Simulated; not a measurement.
## Deforming ZrO

```xyz
2
Lattice="0.0000 2.3100 2.3100 2.3100 0.0000 2.3100 2.3100 2.3100 0.0000" Properties=species:S:1:pos:R:3 pbc="T T T"
Zr    0.0000    0.0000    0.0000
O     2.3100    2.3100    2.3100
```

Atoms are numbered in the order listed.

The cell comes from COD entry 9008779, which wasn't checked; take it as a given geometry.

Level of theory: DFT, PBE, all-electron LAPW, scalar-relativistic.

Numerical set-up: a Γ-centred 10×10×10 k mesh, Fermi–Dirac smearing of 0.02 eV, basis error target 0.5 meV/atom, no spin polarisation.

The unchanged cell is at -3.01 GPa, so energy changes include a term −P ΔV where the volume moves.

In a metal, stresses and small energies carry noise from the k mesh.

x, y and z are the Cartesian axes of the cell as listed; fractional coordinates follow a strain, and an engineering shear is twice the off-diagonal strain component.

(1) With this change (x and y strained by -3 %, z held), what becomes of the energy and stress?

(2) With this change (xy engineering shear strain of +2 %), what becomes of the energy and stress?

With atom 1 (Zr) moved by (0.2000, 0.0000, 0.0000) Å: energy change +71 meV/atom; stress change (xx, yy, zz, yz, xz, xy) 9.81, 1.49, 1.49, 0.00, 0.00, 0.00 GPa, compression positive; change of the force on Zr1 (-1.554, 0.000, 0.000) eV/Å.

(3) What force constant does this one finite step give for Zr1 along its displacement (all its periodic images move with it)?

## Answers

(1) Energy change +25 meV/atom; stress change (xx, yy, zz, yz, xz, xy) 18.11, 18.11, 4.93, 0.00, 0.00, 0.00 GPa, compression positive.

(2) Energy change under 1 meV/atom; stress change (xx, yy, zz, yz, xz, xy) 0.01, 0.01, 0.19, 0.00, 0.00, -0.41 GPa, compression positive.

(3) k = −ΔF·u/|u|² = 7.77 eV/Å², so the force pulls the atom back.

Timing: 4 timed runs behind this (inputs of 2 atoms) took 14 to 25 s of wall time each, on one thread (processor not recorded). Launch command of the longest: `dft run input.yaml --threads 1 --pin off --max-ram 2048MiB --backend cpu --events-out ev --progress --plain --runs-dir out`. The program was a development build.
